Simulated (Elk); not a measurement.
## Eigenvalues along a path: HfS2, speed of light × 5

```yaml
crystal:
  lattice:
    - [3.63966, 0.00000, 0.00000]
    - [-1.81983, 3.15204, 0.00000]
    - [0.00000, 0.00000, 6.05556]
  atoms:
    - { symbol: Hf, position: [0.00000, 0.00000, 0.00000] }
    - { symbol: S, position: [0.66667, 0.33333, 0.76395] }
    - { symbol: S, position: [0.33333, 0.66667, 0.23605] }
```

The cell is Materials Project entry mp-985829, used as a structure alone.

All numbers are PBE results (scalar-relativistic) from Elk 11.2.3 (with local patches), with a Γ-centred 10×10×5 k mesh, Fermi–Dirac smearing of 0.054 eV, R·Kmax = 7.5, lmax = 8, sphere radii Hf 2.55, S 2.00 bohr, no spin polarisation. Methods: all-electron APW+lo with Dirac cores.

This run: speed of light scaled by 5.

The speed of light is scaled for the sake of the experiment; factors under 1 make relativity stronger than in nature.

Spin–orbit coupling is left out of the bands (the Dirac cores keep it), which matters for the heavy atoms. Elk's basis wasn't converged run by run; on seven test crystals its gaps without spin–orbit coupling lay within 0.04 eV of a second all-electron code.

Path points, in fractions of the reciprocal vectors: Γ (0.000, 0.000, 0.000), M (0.500, 0.000, 0.000), K (0.333, 0.333, 0.000), A (0.000, 0.000, 0.500), L (0.500, 0.000, 0.500), H (0.333, 0.333, 0.500). Levels in eV from the valence-band top; bands 5 to 24, counted from the lowest band of the run. The gap is 1.00 eV.

```
# k(1/Å) point b5 b6 b7 b8 b9 b10 b11 b12 b13 b14 b15 b16 b17 b18 b19 b20 b21 b22 b23 b24
0.000 Γ -17.28 -17.26 -17.25 -17.25 -17.25 -17.24 -17.24 -12.59 -11.11 -4.33 -2.89 -2.89 -0.07 0.00 0.00 1.66 1.66 2.53 5.33 5.33
0.199 - -17.28 -17.26 -17.25 -17.25 -17.25 -17.25 -17.24 -12.49 -11.14 -4.19 -3.00 -2.82 -0.68 -0.31 0.00 1.77 2.03 2.64 4.96 5.29
0.399 - -17.27 -17.25 -17.25 -17.25 -17.25 -17.25 -17.24 -12.19 -11.22 -3.81 -3.17 -2.66 -1.90 -0.78 -0.11 1.66 2.65 3.00 4.96 5.32
0.598 - -17.27 -17.25 -17.25 -17.25 -17.25 -17.25 -17.24 -11.83 -11.29 -3.58 -3.00 -2.88 -2.54 -1.06 -0.66 1.44 3.12 3.45 5.54 5.61
0.797 - -17.27 -17.26 -17.26 -17.25 -17.25 -17.24 -17.24 -11.65 -11.19 -4.11 -2.92 -2.54 -2.51 -1.35 -1.11 1.27 3.44 3.80 5.97 6.08
0.997 M -17.27 -17.26 -17.26 -17.25 -17.25 -17.24 -17.24 -11.63 -11.08 -4.40 -2.62 -2.56 -2.48 -1.64 -1.10 1.21 3.57 3.88 6.13 6.43
1.141 - -17.27 -17.26 -17.26 -17.25 -17.25 -17.24 -17.24 -11.60 -11.10 -4.32 -2.92 -2.44 -2.31 -1.58 -1.42 1.47 3.53 3.79 5.79 6.38
1.284 - -17.27 -17.26 -17.26 -17.25 -17.25 -17.24 -17.24 -11.51 -11.15 -4.10 -3.19 -2.37 -2.15 -2.03 -1.46 1.95 3.47 3.57 5.40 6.17
1.428 - -17.27 -17.26 -17.25 -17.25 -17.25 -17.24 -17.24 -11.39 -11.22 -3.76 -3.36 -2.83 -2.10 -2.06 -1.41 2.28 3.40 3.46 5.24 5.81
1.572 K -17.27 -17.26 -17.25 -17.25 -17.25 -17.25 -17.24 -11.29 -11.29 -3.40 -3.40 -3.33 -2.03 -2.03 -1.43 2.36 3.43 3.43 5.41 5.41
1.764 - -17.27 -17.26 -17.25 -17.25 -17.25 -17.24 -17.24 -11.35 -11.29 -3.71 -3.31 -2.84 -2.17 -2.12 -1.30 2.32 3.23 3.55 5.06 6.08
1.956 - -17.27 -17.26 -17.25 -17.25 -17.25 -17.25 -17.24 -11.49 -11.36 -3.54 -3.23 -2.76 -2.33 -2.06 -0.92 2.15 2.93 3.77 4.79 6.51
2.148 - -17.27 -17.25 -17.25 -17.25 -17.25 -17.25 -17.24 -11.85 -11.31 -3.30 -3.23 -2.98 -2.19 -1.64 -0.44 2.03 2.60 3.62 4.74 5.88
2.339 - -17.27 -17.25 -17.25 -17.25 -17.25 -17.25 -17.24 -12.22 -11.22 -3.83 -3.17 -2.71 -1.63 -0.99 -0.07 2.03 2.24 3.07 5.01 5.10
2.531 - -17.28 -17.26 -17.25 -17.25 -17.25 -17.25 -17.24 -12.49 -11.14 -4.20 -2.99 -2.82 -0.61 -0.33 0.00 1.86 1.91 2.64 5.00 5.25
2.723 Γ -17.28 -17.26 -17.25 -17.25 -17.25 -17.24 -17.24 -12.59 -11.11 -4.33 -2.89 -2.89 -0.07 0.00 0.00 1.66 1.66 2.53 5.33 5.33
2.896 - -17.28 -17.26 -17.25 -17.25 -17.25 -17.25 -17.25 -12.56 -11.18 -4.17 -2.88 -2.88 -0.44 -0.02 -0.02 1.66 1.66 2.68 5.40 5.40
3.069 - -17.28 -17.26 -17.25 -17.25 -17.25 -17.24 -17.24 -12.47 -11.32 -3.75 -2.87 -2.87 -1.17 -0.07 -0.07 1.64 1.64 2.88 5.55 5.55
3.242 A -17.28 -17.26 -17.25 -17.25 -17.25 -17.25 -17.25 -12.42 -11.40 -3.46 -2.86 -2.86 -1.58 -0.09 -0.09 1.64 1.64 2.95 5.62 5.62
3.408 - -17.28 -17.26 -17.25 -17.25 -17.25 -17.25 -17.24 -12.34 -11.41 -3.38 -3.10 -2.82 -1.29 -0.56 -0.31 1.72 1.91 3.09 5.20 5.55
3.574 - -17.27 -17.26 -17.25 -17.25 -17.25 -17.25 -17.24 -12.13 -11.43 -3.47 -3.16 -2.70 -1.48 -0.84 -0.68 1.67 2.46 3.38 4.71 5.42
3.740 - -17.27 -17.25 -17.25 -17.25 -17.25 -17.25 -17.24 -11.86 -11.44 -3.71 -3.03 -2.60 -2.18 -0.94 -0.65 1.46 2.96 3.54 4.78 5.38
3.906 - -17.27 -17.26 -17.25 -17.25 -17.25 -17.24 -17.24 -11.70 -11.32 -3.94 -3.30 -2.59 -2.15 -1.00 -0.78 1.24 3.30 3.62 5.46 5.49
4.072 - -17.27 -17.26 -17.26 -17.25 -17.25 -17.24 -17.24 -11.69 -11.10 -4.32 -3.24 -2.64 -2.17 -0.95 -0.85 1.07 3.49 3.77 5.64 6.19
4.238 L -17.27 -17.26 -17.26 -17.25 -17.25 -17.24 -17.24 -11.69 -11.00 -4.50 -3.09 -2.66 -2.33 -0.92 -0.80 1.00 3.56 3.88 5.71 5.97
4.382 - -17.27 -17.26 -17.26 -17.25 -17.25 -17.24 -17.24 -11.66 -11.03 -4.41 -3.19 -2.56 -2.31 -1.21 -0.87 1.24 3.53 3.78 5.50 6.29
4.526 - -17.27 -17.26 -17.26 -17.25 -17.25 -17.24 -17.24 -11.55 -11.09 -4.16 -3.35 -2.35 -2.32 -1.75 -1.09 1.71 3.47 3.51 5.31 6.92
4.670 - -17.27 -17.26 -17.25 -17.25 -17.25 -17.24 -17.24 -11.42 -11.19 -3.80 -3.46 -2.70 -2.11 -1.90 -1.44 2.20 3.19 3.35 5.46 6.48
4.814 H -17.27 -17.26 -17.25 -17.25 -17.25 -17.25 -17.24 -11.29 -11.29 -3.50 -3.50 -3.06 -1.85 -1.82 -1.82 2.46 3.13 3.13 5.94 5.94
5.006 - -17.27 -17.26 -17.25 -17.25 -17.25 -17.24 -17.24 -11.41 -11.24 -3.73 -3.53 -2.64 -2.19 -1.81 -1.40 2.33 2.80 3.59 5.33 6.42
5.198 - -17.27 -17.26 -17.25 -17.25 -17.25 -17.25 -17.24 -11.47 -11.39 -3.64 -3.63 -2.35 -2.12 -1.93 -0.93 2.27 2.50 3.75 5.07 5.94
5.389 - -17.27 -17.25 -17.25 -17.25 -17.25 -17.25 -17.24 -11.70 -11.47 -3.69 -3.20 -2.58 -1.90 -1.68 -0.63 2.21 2.29 3.78 4.95 5.11
5.581 - -17.27 -17.25 -17.25 -17.25 -17.25 -17.25 -17.24 -12.05 -11.44 -3.53 -3.09 -2.72 -1.55 -1.05 -0.73 2.12 2.12 3.54 4.73 5.18
5.773 - -17.28 -17.26 -17.25 -17.25 -17.25 -17.25 -17.24 -12.32 -11.41 -3.35 -3.16 -2.80 -1.22 -0.67 -0.40 1.82 1.90 3.14 5.12 5.51
5.965 A -17.28 -17.26 -17.25 -17.25 -17.25 -17.25 -17.25 -12.42 -11.40 -3.46 -2.86 -2.86 -1.58 -0.09 -0.09 1.64 1.64 2.95 5.62 5.62
```

Cost: the Elk run behind this (3 atoms in its input) needed 62 s of wall time on one thread of Arm Neoverse V2. The command was `OMP_NUM_THREADS=1 elk`. The host was shared, so the time is rough.
